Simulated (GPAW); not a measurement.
GaP:

```xyz
2
Lattice="0.0000 2.7252 2.7252 2.7252 0.0000 2.7252 2.7252 2.7252 0.0000" Properties=species:S:1:pos:R:3 pbc="T T T"
Ga    0.0000    0.0000    0.0000
P     4.0879    4.0879    4.0879
```

```yaml
Program: GPAW 26.7.0
Task: relaxation of cell and atoms
Functional: revPBE
Potentials_or_basis: the program's PAW data sets (release 1.2.1) made for this functional
Cutoff: 600 eV
Basis: pw
k_mesh: 8 × 8 × 8
Occupations: fermi-dirac, width 0.05 eV
Spin: no spin polarisation
```

At the start: pressure 6.1 GPa; volume 20.24 Å³/atom.

Q: How do energy, volume and symmetry change on relaxing?

A: Over 4 steps the energy falls by 26.1 meV/atom and the volume is 21.69 Å³/atom (+7.2 %); space group F-43m (No. 216, to 0.05 Å).

The path:
```csv
step,energy change (eV),largest force (eV/Å),pressure (GPa),volume (Å³)
1,0.0000,0.0000,6.11,40.48
2,-0.0223,0.0000,4.48,41.16
3,-0.0520,0.0000,0.34,43.20
4,-0.0523,0.0000,0.02,43.38
```

Final structure:
```cif
data_structure
_symmetry_space_group_name_H-M 'P 1'
_symmetry_Int_Tables_number 1
_cell_length_a 3.9439
_cell_length_b 3.9439
_cell_length_c 3.9439
_cell_angle_alpha 60.000
_cell_angle_beta 60.000
_cell_angle_gamma 60.000
_cell_volume 43.38
loop_
_atom_site_label
_atom_site_type_symbol
_atom_site_fract_x
_atom_site_fract_y
_atom_site_fract_z
_atom_site_occupancy
Ga1 Ga 0.00000 0.00000 0.00000 1
P1 P 0.75000 0.75000 0.75000 1
```

Caveat: the data sets keep Ga 3d, Li 1s and Be 1s frozen, and some such compounds lay over 1.5 % in volume off other programs; the real-space grid changes only in steps as the cell moves.

Cost: the revPBE cell relaxation behind this (2 atoms in its input) took 38 s of wall time on one thread of Arm Neoverse V1. The host was shared with other jobs, which can slow a run.
